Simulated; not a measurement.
## GaAs, one cell by several methods

```
Ga As
1.0
    -0.08481    2.78445    2.78445
     2.78445   -0.08481    2.78445
     2.78445    2.78445   -0.08481
Ga As
1 1
Direct
  0.00000 0.00000 0.00000
  0.75000 0.75000 0.75000
```

Atom numbers follow the list: Ga1, As2.

Conventional cell: a = 4.058 Å, b = 4.058 Å, c = 9.499 Å, α = 90.00°, β = 90.00°, γ = 120.00°. Ga (atom 1) is surrounded by 4 As at 2.37 to 2.47 Å. As (atom 2) is surrounded by 4 Ga at 2.37 to 2.47 Å.

The cell is COD entry 9008845, as deposited and not checked against the literature; nothing was relaxed. The listed cell was then made from it by scaling, straining or moving an atom.

Levels of theory: DFT, PBE, PAW with the program's default frozen-core files, scalar-relativistic; DFT, PBE, all-electron LAPW, scalar-relativistic.

For PAW: a Γ-centred 11×11×11 k mesh, Fermi–Dirac smearing of 0.05 eV, cutoff 420 eV, no spin polarisation. LAPW targets a basis error of 0.5 meV/atom. The runs share mesh, smearing and spin set-up. Plane-wave (PAW) pressures include the program's estimate of the Pulay term.

Stress and pressure are positive in compression.

The change that made this cell: equal xy, yz and zx engineering shear strains of -3 %.

PAW results:

```csv
quantity,PAW
pressure (GPa),3.61
stress yz (GPa),2.53
stress xz (GPa),2.53
stress xy (GPa),2.53
"force on Ga1, z (eV/Å)",0.283
"force on As2, z (eV/Å)",-0.283
band gap (eV),0.462
```

Problem. What does LAPW (all electrons) give for the same quantities?

Solution. 
```csv
quantity,LAPW
pressure (GPa),3.61
stress yz (GPa),2.53
stress xz (GPa),2.53
stress xy (GPa),2.53
"force on Ga1, z (eV/Å)",0.282
"force on As2, z (eV/Å)",-0.282
band gap (eV),0.467
```

Run times: of two timed runs behind this (inputs of 2 atoms), the shorter took 7.5 s of wall time and the longer 41 s, on one thread of Intel Xeon 6975P-C (Granite Rapids). Launch command: `dft run input.yaml --threads 1 --pin off --max-ram 3072MiB --backend cpu --events-out ev --progress --plain --runs-dir out`. The hosts were shared with other jobs. The program was a development build.
